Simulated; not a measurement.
# NiO2 (P-3m1): single point with PBE+U

Aim: the single point of NiO2 with PBE+U.

Everything below comes from runs of the program. Logs are shortened: lines on timing, memory, paths and dates and some standing lists are left out, and cuts for length are marked.

### 1 The cell of the first run

Symmetry: P-3m1, No. 164, trigonal system. The conventional cell has a = 2.799 Å, b = 2.799 Å, c = 4.618 Å, α = 90.00°, β = 90.00°, γ = 120.00°. Ni (site symmetry -3m) has 6 O at 1.88 Å as nearest neighbours. O (site symmetry 3m) is surrounded by 3 Ni at 1.88 Å.

The cell comes from a database or a generator and needn't be the stable form of this composition.

### 2 Single point, PBE+U, non-collinear spin, antiferromagnetic start (another cell of the same crystal, with 6 atoms)

input.yaml reads:

```yaml
crystal:
  lattice:
    - [1.3993909325, 2.4238161948, 0.0]
    - [-4.1981727975, 2.4238161948, 0.0]
    - [0.0, 0.0, 4.618273]
  atoms:
    - { symbol: Ni, position: [0.0, 0.0, 0.5], spin: 1.0, spin_axis: [0.0, 0.0, 1.0] }
    - { symbol: Ni, position: [0.5, 0.5, 0.5], spin: 1.0, spin_axis: [0.0, 0.0, -1.0] }
    - { symbol: O, position: [0.5, 0.1666666667, 0.293961] }
    - { symbol: O, position: [0.0, 0.6666666667, 0.293961] }
    - { symbol: O, position: [0.5, 0.8333333333, 0.706039] }
    - { symbol: O, position: [0.0, 0.3333333333, 0.706039] }
hamiltonian:
  xc: pbe
  pseudopotentials: { kind: paw }
  hubbard: { sites: [{ species: Ni, l: d, u_eff: 6.0 }] }
magnetization:
  noncollinear: true
  spin_orbit: false
kpoints:
  mp_grid: { grid: [7, 4, 5] }
scf:
  occupations: { method: fermi_dirac, width: 0.05 }
output:
  forces: true
  stress: true
  eigenvalues: true
```

Potentials or basis: built-in PAW.

Started as:

```sh
dft run input.yaml --threads 2 --pin off --max-ram 5632MiB --backend cpu --events-out ev --progress --plain --runs-dir out
```

Output:

```text
Warning: RAYON_NUM_THREADS=2 ignored (pool sized by the plan → 2); use --threads N
Ni: projections on atomic orbitals take those of the free atom [Ne] 3s2 3p6 3d8 4s2, of charge +0.00 (hamiltonian.pseudopotentials.projection_atoms); the dataset's partial waves leave at most 1.6e-6 of an orbital's norm unspanned inside its sphere
O: projections on atomic orbitals take those of the free atom [He] 2s2 2p4, of charge +0.00 (hamiltonian.pseudopotentials.projection_atoms); the dataset's partial waves leave at most 1.9e-8 of an orbital's norm unspanned inside its sphere
Engine: dft, aarch64-unknown-linux-gnu
Pseudopotentials: kind: paw
Pseudopotential: Ni, paw, valence charge 18, recommended cutoff 420 eV (normal), Ni.paw
Pseudopotential: O, paw, valence charge 6, recommended cutoff 420 eV (normal), O.paw
Functional definition: PBE
  parameter kappa = 0.804
  parameter beta = 0.06672455060314922
  exchange = pbe_x(kappa = kappa, mu = beta*pi^2/3)
  correlation = pbe_c(beta = beta)
this run first makes a single point of its starting geometry on two collinear spin channels, or without spin where it has no moments, for its own SCFs to start from. `scf.lower_state_search: off` leaves that single point out
Crystal: 6 atoms, lattice volume = 62.658 Å³
Basis set: ecut = 420 eV, 1211 PW (Γ), exchange–correlation on 40×72×64 points (8 copies of the dense FFT grid, shifted against one another)
Bands: 38, of which v1, the nominal top of the filled ones, is band 30 counted from 1 (29 counted from 0)
Symmetry: 4 space group operations
Space group: P2/m (ITA 10), of the structure as read, at distance tolerance 4.0e-5 Å
Magnetic group: BNS 10.49 (UNI 56), of the structure as read, at distance tolerance 4.0e-5 Å
k-points: 44 of 140
Non-local potential: Ni, projectors of the file, l = 0: 3, l = 1: 2, l = 2: 3, l = 3: 1
Non-local potential: O, projectors of the file, l = 0: 2, l = 1: 2, l = 2: 1
PAW form: soft (Blöchl's): semilocal exchange-correlation on the pseudo side does not see the compensation charge
PAW one-centre angular grid: Ni, 590 points (default); XC on 64 Gauss nodes
PAW one-centre angular grid: O, 110 points (default); XC on 64 Gauss nodes
Initial density: superposition of atomic densities (chi_scale 0.1, normalization cell, long waves kept (reshape's long-wave potential 0.19 eV rms))
Starting moments: Σ|m| = 2 μB on 2 of 6 sites
Starting magnetic order: antiferromagnet; a translation exchanges its spin sublattices: spin-degenerate at every k-point
Initial wavefunctions: pseudopotential atomic-orbital guess
Functional: x = pbe(κ = 0.804, μ = 0.2195149727645171), c = pbe(β = 0.06672455060314922)
SCF iter   1: F=—  HF=-13947.070009 eV  |F-HF|=—  |Δ(HF+E_count)|=         —  Δρ=2.15e-1 (↑2.15e-1 ↓2.15e-1)  dr2=8.79e1  dr2_m=2.64e0  M=0.000 μB ∫|m|=0.382 μB  β_m=0.30  ethr=3.10e-3  ⟨swp⟩=6.3  Hψ=6291  notcnv=0
preconditioner: auto → Kerker (q_TF=auto, 2.709 Å⁻¹)  [metal: Δε(μ)=0.037 eV  Ē_g=14.248 eV  σ=0.050 eV  W_gap=0.18  n_scr=20 (ndim 8)  ℏωp=31.1 eV  f_vac=0.147  D(μ)=2.48/eV (n_scr^D=20)]
spin=Collinear: Kerker preconditioning applied to the charge; magnetization (m = ρ↑ − ρ↓) channel mixes plain (no charge-response kernel on spin).
SCF iter   2: F=—  HF=-13936.346921 eV  |F-HF|=—  |Δ(HF+E_count)|=    1.07e1  Δρ=7.34e-2 (↑7.34e-2 ↓7.34e-2)  dr2=3.66e0  dr2_m=5.63e-1  M=0.000 μB ∫|m|=0.925 μB  β_m=0.30  ethr=3.10e-3  ⟨swp⟩=4.0  Hψ=4746  notcnv=0
preconditioner: auto → Resta (q_TF=auto, 2.709 Å⁻¹)  ε∞=6.5  [insulator: Δε(μ)=0.772 eV  Ē_g=13.281 eV  σ=0.050 eV  W_gap=1.00  n_scr=20 (ndim 8)  ℏωp=31.1 eV  f_vac=0.127  D(μ)=0.00/eV (n_scr^D=0)  ε∞_Penn≈6.5]
spin=Collinear: Resta preconditioning applied to the charge; magnetization (m = ρ↑ − ρ↓) channel mixes plain (no charge-response kernel on spin).
SCF iter   3: F=—  HF=-13936.333310 eV  |F-HF|=—  |Δ(HF+E_count)|=   1.36e-2  Δρ=4.11e-2 (↑4.11e-2 ↓4.11e-2)  dr2=1.74e0  dr2_m=3.86e-1  M=0.000 μB ∫|m|=0.847 μB  β_m=0.30  ethr=3.10e-3  ⟨swp⟩=3.0  Hψ=3645  notcnv=0  defer=78
SCF iter   4: F=—  HF=-13936.580751 eV  |F-HF|=—  |Δ(HF+E_count)|=   2.47e-1  Δρ=2.16e-2 (↑2.16e-2 ↓2.16e-2)  dr2=3.01e-1  dr2_m=1.89e-1  M=0.000 μB ∫|m|=0.862 μB  β_m=0.30  ethr=2.90e-3  ⟨swp⟩=3.0  Hψ=3675  notcnv=0  defer=79
SCF iter   5: F=—  HF=-13936.882906 eV  |F-HF|=—  |Δ(HF+E_count)|=   3.02e-1  Δρ=2.54e-2 (↑2.54e-2 ↓2.54e-2)  dr2=8.45e-1  dr2_m=1.23e-1  M=0.000 μB ∫|m|=0.828 μB  β_m=0.30  ethr=5.02e-4  ⟨swp⟩=2.8  Hψ=2776  notcnv=0  defer=77
SCF iter   6: F=—  HF=-13937.059363 eV  |F-HF|=—  |Δ(HF+E_count)|=   1.76e-1  Δρ=1.99e-2 (↑1.99e-2 ↓1.99e-2)  dr2=5.07e-1  dr2_m=7.45e-2  M=0.000 μB ∫|m|=0.795 μB  β_m=0.30  ethr=5.02e-4  ⟨swp⟩=3.0  Hψ=3022  notcnv=0  defer=79
[... 33 lines left out ...]
spin=Noncollinear: Resta preconditioning applied to the charge; magnetization (m_x, m_y, m_z) channels mix plain (no charge-response kernel on spin).
SCF iter   2: F=-13937.223564 eV  HF=-13937.223564 eV  |F-HF|=3.15e-10  |Δ(HF+E_count)|=   1.67e-7  Δρ=1.03e-6  dr2=4.97e-10  dr2_m=1.31e-11  ethr=2.33e-12  |M|=6.27e-22 ∫|m|=1.38e-5 μB  |m|>n=0.0e0 m-floor=4.3e-5 τ_xc=1.0e-26  ⟨swp⟩=8.8  Hψ=13554  notcnv=0
SCF 2 converged in 2 iterations: F = -13937.223564 eV  dr2 = 4.97e-10
WARN: the starting moments were not kept: the SCF closed with an absolute magnetisation of 1.3e-5 μB, where they sum to 2 μB in size (2 sites). That is at most 0.1 of that sum. Measured as dr2_m measures the in/out step, that magnetisation stands 1.1e-10 eV from none, at or under the dr2_threshold of 1.0e-7 eV: it is no larger than a step whose dr2_m would equal this threshold. The system may hold no moment; this SCF shows only that its start led to no more than that. This SCF took its magnetisation from a saved state (the deck's checkpoint.read, a session's seed or a resume), or from the single point or search that the run made first, and not from the starting moments. Where the run's atoms have moved since that state, how it is taken is a key of its own (checkpoint.density_extrapolation: follow_atoms, where typed, takes the whole of its magnetisation to them with its atoms, but for some exceptions; the density_extrapolation keyword of a session's seed is the same key). To be rid of a resumed run's state, run its deck in a fresh run directory. To be rid of the state of a single point that the run made first, give starting moments in the input or, where a deck that gives them still makes one, type scf.lower_state_search: off. To try another start, run it without that state.
SCF converged after 2 iterations
Stability not checked: this state was not tested for a lower state beside it, because this non-collinear magnet's GGA is evaluated by the locally collinear projection, under which the energy is not smooth in the magnetisation (locally_collinear_gga; see scf.lower_state_search)
Magnetization: |M| = 0.0000 μB,  M = (+0.0000, +0.0000, -0.0000) μB
Absolute magnetization: 0.0000 μB (∫|m|, with the PAW one-centre terms)
Moment direction: held on its axis by an average over the rotations of spin about it
  site 0: m = (+0.0000, +0.0000, -0.0000) μB, |m| = 0.0000 μB  (R = 0.77 Å)
  site 1: m = (+0.0000, +0.0000, +0.0000) μB, |m| = 0.0000 μB  (R = 0.77 Å)
  site 2: m = (+0.0000, +0.0000, -0.0000) μB, |m| = 0.0000 μB  (R = 0.77 Å)
  site 3: m = (+0.0000, +0.0000, +0.0000) μB, |m| = 0.0000 μB  (R = 0.77 Å)
  site 4: m = (+0.0000, +0.0000, -0.0000) μB, |m| = 0.0000 μB  (R = 0.77 Å)
  site 5: m = (+0.0000, +0.0000, +0.0000) μB, |m| = 0.0000 μB  (R = 0.77 Å)
Free energy (F): -13937.223564 eV
Harris-Foulkes:  -13937.223564 eV  (|F-HF|=3.15e-10)
Internal energy: -13937.223564 eV  (E = F + TS)
E sigma→0 (E₀):  -13937.223564 eV
Entropy (-TS):   -0.000000 eV (-0.000 meV/atom)
Fermi energy:    7.458963 eV
--- Per-component energies (eV) ---
  E_band       = -1035.761391
  E_kinetic    = 1248.200918
  E_local      = -12127.787729  (includes V_loc(G=0)·N_el)
  E_nonlocal   = 1447.551057
  E_hartree    = 5090.019958
  E_xc         = -461.897274
  E_vxc        = -591.556489  (∫ρ·V_xc dr)
  E_hubbard    = 6.136543  (on-site DFT+U / exact-exchange correction)
  E_vhub       = -36.879538  (the Hubbard potential's part of the band-sum identity)
  E_paw        = -3870.787359  (= ΣΔE_a)
  E_vpaw       = -1155.340412  (= ΣTr[D̂ρ^β])
  E_aug_tail   = 0.009471  (compensation charges beyond the density's cutoff)
  E_ewald      = -5268.669148
  E_smearing   = -0.000000  (= −TS)
  E_closure    = -0.000000  (closes the sum)
  Σ components = -13937.223564   (vs F -13937.223564, Δ=0.00e0)
--- Hubbard shell moments (per corrected site; Tr N, ν in electrons; μ in μ_B) ---
  shell 0: Tr N=8.1921  μ_S=(+0.0000, -0.0000, -0.0000)  μ_L=(+0.0000, -0.0000, +0.0000)  μ=(+0.0000, -0.0000, -0.0000)  ν=0.0000 along (-0.000, -0.000, -1.000)
  shell 1: Tr N=8.1921  μ_S=(+0.0000, -0.0000, +0.0000)  μ_L=(-0.0000, +0.0000, -0.0000)  μ=(-0.0000, +0.0000, +0.0000)  ν=0.0000 along (+0.000, +0.000, +1.000)
--- Forces (eV/Å), atoms counted from 1 ---
  atom   1  Ni     0.00000000     0.00000000     0.00000000
  atom   2  Ni     0.00000000    -0.00000000     0.00000000
  atom   3  O     -0.00007755     0.00004478    -0.14601201
  atom   4  O     -0.00007755     0.00004478    -0.14601201
  atom   5  O      0.00007755    -0.00004478     0.14601201
  atom   6  O      0.00007755    -0.00004478     0.14601201
  max |Σ_I F_I| component: 2.78e-17 eV/Å
--- Stress (GPa, compression-positive) ---
        3.964790      -0.003350       0.001812
       -0.003350       3.960921      -0.001046
        0.001812      -0.001046       3.247790
  P = ⅓ Tr σ = 3.7245 GPa (37.245 kbar)
--- Band table (eV; the first three rows and the last of 44) ---
  k-point 0: bands = ["-96.6396", "-96.6396", "-96.6349", "-96.6349", "-57.1351", "-57.1351", "-57.0963", "-57.0963", "-57.0841", "-57.0841", "-57.0840", "-57.0840", "-56.7962", "-56.7962", "-56.7888", "-56.7888", "-12.3347", "-12.3347", "-10.4429", "-10.4429", "-10.3615", "-10.3615", "-9.9121", "-9.9121", "-0.3022", "-0.3022", "0.2532", "0.2532", "1.1530", "1.1530", "1.1532", "1.1532", "2.0751", "2.0751", "2.0824", "2.0824", "2.8033", "2.8033", "3.0953", "3.0953", "3.0955", "3.0955", "3.2443", "3.2443", "3.8359", "3.8359", "4.5324", "4.5324", "5.0473", "5.0473", "5.1022", "5.1022", "5.4123", "5.4123", "6.2085", "6.2085", "6.2087", "6.2087", "6.5379", "6.5379", "8.7669", "8.7669", "9.3755", "9.3755", "9.4194", "9.4194", "9.4194", "9.4194", "14.9925", "14.9925", "18.4518", "18.4518"]
  k-point 1: bands = ["-96.6396", "-96.6396", "-96.6349", "-96.6349", "-57.1350", "-57.1350", "-57.0963", "-57.0963", "-57.0841", "-57.0841", "-57.0840", "-57.0840", "-56.7962", "-56.7962", "-56.7888", "-56.7888", "-12.2987", "-12.2987", "-10.4333", "-10.4333", "-10.3672", "-10.3672", "-9.9777", "-9.9777", "-0.3369", "-0.3369", "0.4022", "0.4022", "1.1556", "1.1556", "1.1557", "1.1557", "2.0718", "2.0718", "2.1085", "2.1085", "2.6963", "2.6963", "3.0943", "3.0943", "3.0945", "3.0945", "3.2418", "3.2418", "3.8687", "3.8687", "4.5621", "4.5621", "4.8849", "4.8849", "5.3782", "5.3782", "5.3875", "5.3875", "6.1953", "6.1953", "6.1955", "6.1955", "6.3165", "6.3165", "8.7811", "8.7811", "9.3459", "9.3459", "9.4335", "9.4335", "9.4336", "9.4336", "15.4607", "15.4607", "18.3119", "18.3119"]
  k-point 2: bands = ["-96.6396", "-96.6396", "-96.6349", "-96.6349", "-57.1350", "-57.1350", "-57.0963", "-57.0963", "-57.0841", "-57.0841", "-57.0840", "-57.0840", "-56.7962", "-56.7962", "-56.7888", "-56.7888", "-12.2365", "-12.2365", "-10.4098", "-10.4098", "-10.3844", "-10.3844", "-10.0865", "-10.0865", "-0.3918", "-0.3918", "0.6636", "0.6636", "1.1601", "1.1601", "1.1602", "1.1602", "2.0550", "2.0550", "2.2018", "2.2018", "2.4960", "2.4960", "3.0928", "3.0928", "3.0931", "3.0931", "3.2381", "3.2381", "3.9121", "3.9121", "4.6098", "4.6098", "4.8138", "4.8138", "5.2772", "5.2772", "5.6633", "5.6633", "6.0008", "6.0008", "6.1746", "6.1746", "6.1747", "6.1747", "8.7930", "8.7930", "9.2982", "9.2982", "9.4571", "9.4571", "9.4572", "9.4572", "16.5629", "16.5629", "17.6998", "17.6998"]
  k-point 43: bands = ["-96.6350", "-96.6350", "-96.6350", "-96.6350", "-57.1334", "-57.1334", "-57.1334", "-57.1334", "-57.0965", "-57.0965", "-57.0965", "-57.0965", "-56.7890", "-56.7890", "-56.7890", "-56.7890", "-10.5726", "-10.5726", "-10.5524", "-10.5524", "-10.2877", "-10.2877", "-10.2654", "-10.2654", "-0.3162", "-0.3162", "-0.3088", "-0.3088", "1.9580", "1.9580", "1.9643", "1.9643", "2.1841", "2.1841", "2.1917", "2.1917", "2.4951", "2.4951", "2.5162", "2.5162", "3.1044", "3.1044", "3.1108", "3.1108", "4.0157", "4.0157", "4.0613", "4.0613", "4.6042", "4.6042", "4.6066", "4.6066", "4.8869", "4.8869", "4.9627", "4.9627", "5.6540", "5.6540", "5.8178", "5.8178", "8.6957", "8.6957", "8.7973", "8.7973", "9.2673", "9.2673", "9.2745", "9.2745", "18.9822", "18.9822", "19.3666", "19.3666"]
Occupation matrices written to <dir>
```

It took 33 s on 2 threads of Arm Neoverse V1, shared host; peak memory 0.68 GiB.

Results:

- Free energy: -13937.2236 eV
- Pressure: 3.7 GPa
- Largest force: 0.146 eV/Å
- Band gap on the k mesh: 1.41 eV
- Net moment: 0.00 μB per cell
- Absolute moment: 0.00 μB per cell

Forces on the atoms (eV/Å):
```
Ni   0.000  0.000  0.000
Ni   0.000  0.000  0.000
O    0.000  0.000 -0.146
O    0.000  0.000 -0.146
O    0.000  0.000  0.146
O    0.000  0.000  0.146
```

Levels at points of the mesh, in eV from the valence-band top:
```
            k point  band 58  band 59  band 60  band 61  band 62  band 63
 (0.00, 0.00, 0.00)    -0.54    -0.21    -0.21     2.02     2.02     2.63
(0.00, -0.50, 0.00)    -0.18    -0.18    -0.18     1.72     1.72     1.72
```

Moments on the atoms (μB; x, y, z):
```
Ni  0.00 0.00 0.00
Ni  0.00 0.00 0.00
O   0.00 0.00 0.00
O   0.00 0.00 0.00
O   0.00 0.00 0.00
O   0.00 0.00 0.00
```

Caveat: the magnetic or orbital state may not be the lowest; odd divisions of the mesh miss points on the zone boundary, where band edges often lie, so the gap on the mesh can be too wide; the pressure holds a Pulay correction of +0.9 GPa for the finite cutoff; the starting moments weren't kept. The state reached can hang on the start; a lower one may exist.
